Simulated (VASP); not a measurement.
Runs of VASP 6.6.1 on Ba2NF. It takes space group P4/mmm (No. 123, tetragonal). The conventional cell has a = 4.108 Å, b = 4.108 Å, c = 5.599 Å, α = 90.00°, β = 90.00°, γ = 90.00°. Ba (site symmetry 4/mmm) is surrounded by 2 F at 2.80 Å and 4 N at 2.90 Å. Ba (site symmetry 4/mmm) has 2 N at 2.80 Å and 4 F at 2.90 Å as nearest neighbours. Around F (site symmetry 4/mmm) lie 6 Ba at 2.80 to 2.90 Å. N (site symmetry 4/mmm) has 6 Ba at 2.80 to 2.90 Å as nearest neighbours. The cell comes from a database or a generator and needn't be the stable form of this composition.

```csv
share of exact exchange,mesh quality,gap on the mesh (eV),pressure (GPa)
0.2,coarse,none,(b)
0.1,coarse,none,-0.2
0.15,coarse,none,-0.4
0.25,not flagged,0.15,(a)
0.3,not flagged,0.32,-0.9
```

Alike in all rows: task single point; level HSE(alpha, omega); potentials or basis VASP PAW PBE potentials, release 64 (Ba_sv, F, N); no spin polarisation; cell as given; k mesh 4 × 4 × 3; cutoff (eV) 520; smearing fermi-dirac 0.05 eV.

Q: Estimate the missing entries.

A: (a) -0.7; (b) -0.5.

Caveats: some runs use coarse meshes; the PAW data sets were made with another functional, which shifts forces and pressure a little; spin-orbit coupling is left out, which moves the levels of the heavy elements (some runs); an odd mesh through Γ misses points on the zone boundary, where band edges often lie (some runs).

A k mesh can miss the band edges, and the runs leave out spin-orbit coupling on Ba.

A gap of «none» marks a metal or a gap under the smearing width.

Run times: 5 timed runs behind this (HSE(alpha single point; inputs of 4 atoms) took 13 to 15 min of wall time each (median 13 min), on one MPI rank of Intel Xeon Platinum 8488C (Sapphire Rapids). Launch command: `mpirun -np 1 vasp_std > vasp.out`. The hosts were shared with other jobs.
